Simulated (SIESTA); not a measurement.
Runs of SIESTA 5.4.2 on TaF3. The structure is cubic, space group Pm-3m (No. 221). Conventional cell: a = 3.901 Å, b = 3.901 Å, c = 3.901 Å, α = 90.00°, β = 90.00°, γ = 90.00°. Around Ta (site symmetry m-3m) lie 6 F at 1.95 Å. F (site symmetry 4/mmm) is surrounded by 2 Ta at 1.95 Å. 

```tsv
task	level	potentials or basis	U	cell	k mesh	optimiser	force tolerance	stress tolerance (GPa)	hubbard projector method	U from the first cycle	grid cutoff	gap on the mesh (eV)	pressure (GPa)
single point	vdW-DF2	PseudoDojo 0.4 standard (PBE files), DZP (energy shift 0.003 Ry; two zetas on semicore shells)	-	as given	7 × 7 × 7	-	-	-	-	-	800 Ry	none	34.8
relaxation of cell and atoms	PBEsol	PseudoDojo 0.4 standard (PBEsol files), DZP (energy shift 0.003 Ry; two zetas on semicore shells)	-	relaxed	5 × 5 × 5	Broyden	0.01 eV/Å	0.05	-	-	1200 Ry	none	0.0
single point	optB88-vdW	PseudoDojo 0.4 standard (PBE files), DZP (energy shift 0.003 Ry; two zetas on semicore shells)	-	as given	7 × 7 × 7	-	-	-	-	-	800 Ry	none	(a)
single point	vdW-DF	PseudoDojo 0.4 standard (PBE files), DZP (energy shift 0.003 Ry; two zetas on semicore shells)	-	as given	7 × 7 × 7	-	-	-	-	-	800 Ry	none	32.9
density of states	PBEsol+U	PseudoDojo 0.4 standard (PBEsol files), DZP (energy shift 0.003 Ry; two zetas on semicore shells)	Ta d U = 6 eV	as given	5 × 5 × 5	-	-	-	1	yes	800 Ry	none	25.7
```

Alike in all rows: no spin polarisation; smearing fermi-dirac 0.05 eV; energy shift 0.003 Ry.

Question: Fill in the values left out.

Answer: (a) 28.0.

Caveats: short orbitals over semicore shells can move pressures by several GPa; the basis of atomic orbitals isn't converged, which shifts pressures, moduli and gaps; the potentials were made for another functional, which shifts forces and pressure (some runs); the pressure on the cell as given is tens of GPa (some runs); U without spin polarisation on a metal has little footing (some runs).

A k mesh can miss the band edges, and the runs leave out spin-orbit coupling on Ta.

A gap of «none» marks a metal or a gap under the smearing width.

Not every run made on this cell is shown here.

Timing: 5 timed runs behind this (inputs of 4 atoms) needed 77 s to 3.1 min of wall time each (median 91 s), on one thread of Intel Xeon 6975P-C (Granite Rapids) or Intel Xeon Platinum 8488C (Sapphire Rapids). Among them: vdW-DF single point, 77 s; optB88-vdW single point, 80 s; vdW-DF2 single point, 91 s; PBEsol cell relaxation, 3.1 min. Launch command of the longest: `siesta TaF3.fdf > TaF3.out 2>&1`. This isn't a like-for-like benchmark. The hosts were shared, so the times are rough.
